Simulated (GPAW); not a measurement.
Here is a GPAW 26.7.0 calculation.

The input run.py:

```python
import spglib
from ase import Atoms
from ase.calculators.mixing import SumCalculator
from ase.eos import EquationOfState
from ase.io import Trajectory, read
from ase.units import GPa
from dftd3.ase import DFTD3
from gpaw import GPAW, PW

atoms = read('Ge.cif')
cell, positions, numbers = spglib.find_primitive(
    (atoms.cell[:], atoms.get_scaled_positions(), atoms.numbers), symprec=1e-4)
atoms = Atoms(numbers, cell=cell, scaled_positions=positions, pbc=True)

traj = Trajectory('eos.traj', 'w')
volumes, energies = [], []
for x in [0.94, 0.96, 0.98, 1.0, 1.02, 1.04, 1.06]:
    a = atoms.copy()
    a.set_cell(atoms.cell * x**(1 / 3), scale_atoms=True)
    calc = GPAW(mode=PW(600),
                xc='RPBE',
                kpts={'size': (8, 8, 8), 'gamma': True},
                occupations={'name': 'fermi-dirac', 'width': 0.05},
                nbands=11,
                convergence={'density': 1e-05, 'energy': 1e-05},
                maxiter=150,
                txt=f'eos-{x:.2f}.txt')
    a.calc = SumCalculator([calc, DFTD3(method='rpbe', damping='d3zero')])
    energies.append(a.get_potential_energy())
    volumes.append(a.get_volume())
    p = -a.get_stress()[:3].mean() / GPa
    calc.write(f'eos-{x:.2f}.gpw')
    traj.write(a)
    print(f'{x:.2f} {volumes[-1]:10.4f} A^3 {energies[-1]:14.6f} eV {p:9.3f} GPa', flush=True)

v0, e0, B = EquationOfState(volumes, energies, eos='birchmurnaghan').fit()
print(f'V0 = {v0:.4f} A^3, E0 = {e0:.6f} eV, B0 = {B / GPa:.2f} GPa')
```

The input Ge.cif:

```cif
data_Ge
_cell_length_a 5.65782000
_cell_length_b 5.65782000
_cell_length_c 5.65782000
_cell_angle_alpha 90.00000000
_cell_angle_beta 90.00000000
_cell_angle_gamma 90.00000000
_space_group_name_H-M_alt 'Fd-3m'
_space_group_name_Hall 'F 4d 2 3 -1d'
_space_group_IT_number 227
loop_
_space_group_symop_operation_xyz
'x,y,z'
'-y+1/4,x+1/4,z+1/4'
'-x,-y+1/2,z+1/2'
'y+3/4,-x+1/4,z+3/4'
'x,-y,-z'
'-y+1/4,-x+3/4,-z+3/4'
'-x,y+1/2,-z+1/2'
'y+3/4,x+3/4,-z+1/4'
'z,x,y'
'z+1/4,-y+1/4,x+1/4'
'z+1/2,-x,-y+1/2'
'z+3/4,y+3/4,-x+1/4'
'-z,x,-y'
'-z+3/4,-y+1/4,-x+3/4'
'-z+1/2,-x,y+1/2'
'-z+1/4,y+3/4,x+3/4'
'y,z,x'
'x+1/4,z+1/4,-y+1/4'
'-y+1/2,z+1/2,-x'
'-x+1/4,z+3/4,y+3/4'
'-y,-z,x'
'-x+3/4,-z+3/4,-y+1/4'
'y+1/2,-z+1/2,-x'
'x+3/4,-z+1/4,y+3/4'
'-x+1/4,-y+1/4,-z+1/4'
'y,-x,-z'
'x+1/4,y+3/4,-z+3/4'
'-y+1/2,x,-z+1/2'
'-x+1/4,y+1/4,z+1/4'
'y,x+1/2,z+1/2'
'x+1/4,-y+3/4,z+3/4'
'-y+1/2,-x+1/2,z'
'-z+1/4,-x+1/4,-y+1/4'
'-z,y,-x'
'-z+3/4,x+1/4,y+3/4'
'-z+1/2,-y+1/2,x'
'z+1/4,-x+1/4,y+1/4'
'z+1/2,y,x+1/2'
'z+3/4,x+1/4,-y+3/4'
'z,-y+1/2,-x+1/2'
'-y+1/4,-z+1/4,-x+1/4'
'-x,-z,y'
'y+3/4,-z+3/4,x+1/4'
'x,-z+1/2,-y+1/2'
'y+1/4,z+1/4,-x+1/4'
'x+1/2,z+1/2,y'
'-y+3/4,z+3/4,x+1/4'
'-x+1/2,z,-y+1/2'
'x,y+1/2,z+1/2'
[... 70 lines left out ...]
'x+1/4,-z+1/4,y+1/4'
'-x+3/4,-y+1/4,-z+3/4'
'y+1/2,-x,-z+1/2'
'x+3/4,y+3/4,-z+1/4'
'-y,x,-z'
'-x+3/4,y+1/4,z+3/4'
'y+1/2,x+1/2,z'
'x+3/4,-y+3/4,z+1/4'
'-y,-x+1/2,z+1/2'
'-z+3/4,-x+1/4,-y+3/4'
'-z+1/2,y,-x+1/2'
'-z+1/4,x+1/4,y+1/4'
'-z,-y+1/2,x+1/2'
'z+3/4,-x+1/4,y+3/4'
'z,y,x'
'z+1/4,x+1/4,-y+1/4'
'z+1/2,-y+1/2,-x'
'-y+3/4,-z+1/4,-x+3/4'
'-x+1/2,-z,y+1/2'
'y+1/4,-z+3/4,x+3/4'
'x+1/2,-z+1/2,-y'
'y+3/4,z+1/4,-x+3/4'
'x,z+1/2,y+1/2'
'-y+1/4,z+3/4,x+3/4'
'-x,z,-y'
'x+1/2,y+1/2,z'
'-y+3/4,x+3/4,z+1/4'
'-x+1/2,-y,z+1/2'
'y+1/4,-x+3/4,z+3/4'
'x+1/2,-y+1/2,-z'
'-y+3/4,-x+1/4,-z+3/4'
'-x+1/2,y,-z+1/2'
'y+1/4,x+1/4,-z+1/4'
'z+1/2,x+1/2,y'
'z+3/4,-y+3/4,x+1/4'
'z,-x+1/2,-y+1/2'
'z+1/4,y+1/4,-x+1/4'
'-z+1/2,x+1/2,-y'
'-z+1/4,-y+3/4,-x+3/4'
'-z,-x+1/2,y+1/2'
'-z+3/4,y+1/4,x+3/4'
'y+1/2,z+1/2,x'
'x+3/4,z+3/4,-y+1/4'
'-y,z,-x'
'-x+3/4,z+1/4,y+3/4'
'-y+1/2,-z+1/2,x'
'-x+1/4,-z+1/4,-y+1/4'
'y,-z,-x'
'x+1/4,-z+3/4,y+3/4'
'-x+3/4,-y+3/4,-z+1/4'
'y+1/2,-x+1/2,-z'
'x+3/4,y+1/4,-z+3/4'
'-y,x+1/2,-z+1/2'
'-x+3/4,y+3/4,z+1/4'
'y+1/2,x,z+1/2'
'x+3/4,-y+1/4,z+3/4'
'-y,-x,z'
'-z+3/4,-x+3/4,-y+1/4'
'-z+1/2,y+1/2,-x'
'-z+1/4,x+3/4,y+3/4'
'-z,-y,x'
'z+3/4,-x+3/4,y+1/4'
'z,y+1/2,x+1/2'
'z+1/4,x+3/4,-y+3/4'
'z+1/2,-y,-x+1/2'
'-y+3/4,-z+3/4,-x+1/4'
'-x+1/2,-z+1/2,y'
'y+1/4,-z+1/4,x+1/4'
'x+1/2,-z,-y+1/2'
'y+3/4,z+3/4,-x+1/4'
'x,z,y'
'-y+1/4,z+1/4,x+1/4'
'-x,z+1/2,-y+1/2'
loop_
_atom_site_label
_atom_site_type_symbol
_atom_site_symmetry_multiplicity
_atom_site_Wyckoff_symbol
_atom_site_fract_x
_atom_site_fract_y
_atom_site_fract_z
_atom_site_occupancy
Ge1 Ge 8 a 0.2500000000 0.2500000000 0.2500000000 1
```

Potentials or basis: the program's PAW data sets (release 1.2.1) made for this functional, pw.

The run is started by

```sh
$ OMP_NUM_THREADS=1 python run.py
```

(1) Predict the equilibrium volume.

(2) Estimate the bulk modulus.

## Answers

(1) 23.91 Å³/atom (rough: see the caveat).

(2) 58 GPa (rough).

Caveat: the minimum lies near or beyond the end of the volumes run.

Time and hardware: the RPBE+D3 equation of state behind this (2 atoms in its input) needed 66 s of wall time on one thread of Arm Neoverse V1. The host was shared, so the time is rough.
